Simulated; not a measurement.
An inverse problem

Cell vectors (Å):

```
 4.5769  0.0000  0.0000
-2.2884  3.9637  0.0000
 0.0000  0.0000  7.4537
```

```csv
atom,a,b,c
X,0.3333,0.6667,0.0044
X,0.6667,0.3333,0.5044
Te,0.3333,0.6667,0.3806
Te,0.6667,0.3333,0.8806
```

Method: r²SCAN, all-electron LAPW, scalar-relativistic. k mesh 6×6×4, fixed occupations.

Harmonic phonons of a crystal by Kohn-Sham DFT at the given cell, standard atomic masses, acoustic sum rule imposed; negative wavenumbers are unstable modes.

```csv
point,q a (r.l.u.),q b (r.l.u.),q c (r.l.u.),branch,phonon wavenumber (cm⁻¹)
Gamma,0,0,0,4,41.7
Gamma,0,0,0,6,119.5
Gamma,0,0,0,7,233.7
Gamma,0,0,0,9,233.7
Gamma,0,0,0,10,238.8
Gamma,0,0,0,12,265
```

**Question.** All X atoms are one element. Which one was computed?

**Answer.** Mg; the crystal is MgTe (P6_3mc).

Known limits: zone-boundary modes aren't tested; no LO-TO term at the zone centre.

Run time: the r2SCAN phonon run behind this took 5.9 min of wall time on one thread of Arm Neoverse V1, with a peak memory of 0.6 GiB. The host was shared, and the program was a development build.
